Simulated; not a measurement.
**SnPt3: further runs on the relaxed cell**

The task here is to estimate one member of a computed series from the others.

Method: DFT PBE, scalar-relativistic, plane waves, PAW.

2 further runs of the same task are left out: 2 set aside as unsound or not needed.

### Starting point

It takes space group Pm-3m (No. 221, cubic). The conventional cell has a = 4.061 Å, b = 4.061 Å, c = 4.061 Å, α = 90.00°, β = 90.00°, γ = 90.00°. Around Sn (site symmetry m-3m) lie 12 Pt at 2.87 Å. Pt (site symmetry 4/mmm) is surrounded by 4 Sn at 2.87 Å and 8 Pt at 2.87 Å.

Structure file:

```
Sn Pt
1.0
     4.06060    0.00000    0.00000
     0.00000    4.06060    0.00000
     0.00000    0.00000    4.06060
Sn Pt
1 3
Direct
  0.00000 0.00000 0.00000
  0.00000 0.50000 0.50000
  0.50000 0.00000 0.50000
  0.50000 0.50000 0.00000
```

It is the result of an earlier relaxation at this level (volume 16.74 Å³/atom; gap on the mesh: none (metal)).

Set-up of the first run:

The input, input.yaml:

```yaml
crystal:
  lattice:
    - [4.0605959628, 0.0, 0.0]
    - [0.0, 4.0605959628, 0.0]
    - [0.0, 0.0, 4.0605959628]
  atoms:
    - { symbol: Sn, position: [0.0, 0.0, 0.0] }
    - { symbol: Pt, position: [0.0, 0.5, 0.5] }
    - { symbol: Pt, position: [0.5, 0.0, 0.5] }
    - { symbol: Pt, position: [0.5, 0.5, 0.0] }
basis:
  ecutwfc: 420
kpoints:
  mp_grid: { grid: [10, 10, 10] }
  band_path:
    path:
      - [[0.0, 0.0, 0.0], [0.0, 0.5, 0.0], [0.5, 0.5, 0.0], [0.0, 0.0, 0.0], [0.5, 0.5, 0.5], [0.0, 0.5, 0.0]]
      - [[0.5, 0.5, 0.5], [0.5, 0.5, 0.0]]
    npoints: 14
hamiltonian:
  xc: pbe
scf:
  occupations: { method: gaussian, width: 0.1 }
  n_extra_bands: 10
output:
  forces: true
  stress: true
  eigenvalues: true
  populations: true
  dos: { projected: true, de: 0.02, nscf_kmesh: { grid: [15, 15, 15] } }
  bader: true
  write_density: true
  write_potential: true
  elf: true
  volumetric_format: npy
```

Command:

```bash
> dft run input.yaml --threads 1 --pin off --max-ram 2560MiB --backend cpu --events-out ev --progress --plain --runs-dir out
```

Steps of the session up to this table: Electronic structure at the relaxed geometry; The cell as listed, for comparison; The cell scaled to 0.97 of its volume; The cell scaled to 1.03 of its volume; The cell scaled to 0.94 of its volume; Volume × 1.06; The cell scaled to 0.91 of its volume; The cell scaled to 1.10 of its volume; Point at V/V0 = 0.88.

One of the session's tables, all rows but one given; the rest of the session is left out.

It belongs to the step «Energy against volume». 

| volume (Å³/atom) | energy above the lowest point (meV/atom) | pressure (GPa) |
| --- | --- | --- |
| 14.730 | 195.8 | 35.77 |
| 15.232 | ? | ? |
| 15.734 | 42.5 | 14.51 |
| 16.236 | 9.9 | 6.56 |
| 16.738 | 0.0 | 0.00 |
| 17.240 | 8.8 | -5.40 |
| 17.743 | 32.9 | -9.84 |
| 18.412 | 84.3 | -14.52 |

Q: Estimate the row for volume (Å³/atom) = 15.232 from the others.

Worked estimate for «energy above the lowest point (meV/atom)». A straight line through the neighbours (14.730, 195.8) and (15.734, 42.5) gives 195.8 + (42.5 − 195.8) × (15.232 − 14.730) / (15.734 − 14.730) = 119.2; a parabola fitted to 3 rows on both sides gives 104.5.

The run gave: energy above the lowest point (meV/atom): 102.5; pressure (GPa): 24.13. In «energy above the lowest point (meV/atom)» the line misses by +16.7 and the parabola by +2.0.

Cost: 9 of the runs behind this (PBE single point; inputs of 4 atoms) took 8.5 to 54 s of wall time each (median 8.8 s), on one thread (processor not recorded). The program was a development build.
